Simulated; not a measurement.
**Stability checks on a candidate for ZrH**

It was relaxed at this level from a cell as deposited in COD.

Level of theory: DFT PBE, scalar-relativistic, plane waves, PAW. Plane waves to 420 eV, a 14×14×10 mesh through Γ for the 4-atom cell and 0.10 eV Gaussian smearing; no spin polarisation.

```
Zr H
1.0
     3.23217    0.00000    0.00000
     0.00000    3.23217    0.00000
     0.00000    0.00000    5.01765
Zr H
2 2
Direct
  0.00000 0.50000 0.00000
  0.50000 0.00000 0.50000
  0.00000 0.00000 0.75000
  0.00000 0.00000 0.25000
```

Formation energies are uncorrected and refer to the elements' standard structures at the same level (H₂ as a molecule).

Question: These tests were run: energy against the elements; phonons on a 2×2×1 q mesh; elastic tensor. What do they show?

Answer:

```
                       test                         result
energy against the elements                  −0.43 eV/atom
  phonons on a 2×2×1 q mesh  no imaginary mode on the mesh
             elastic tensor        least eigenvalue -3 GPa
```

It fails none of these tests outright. Competing phases weren't compared here. Undecided within the accuracy: elastic tensor.

With hydrogen, zero-point motion can shift formation energies by some tens of meV/atom. The run for the phonons used a 14×14×10 k mesh and Fermi–Dirac smearing of 0.15 eV. The run for the elastic tensor used a 14×14×10 k mesh and Fermi–Dirac smearing of 0.15 eV.

Wall times, where recorded: PBE single point (2 runs, 4 atoms), 1.6 to 6.9 s each; PBE cell relaxation (4 atoms), 49 s; PBE elastic-constant run (4 atoms), 8.2 min; PBE phonon run, 12 min. They ran on one thread of Arm Neoverse V1. The times give a sense of scale, and aren't a controlled comparison. The hosts were shared, so the times are rough. The program was a development build.
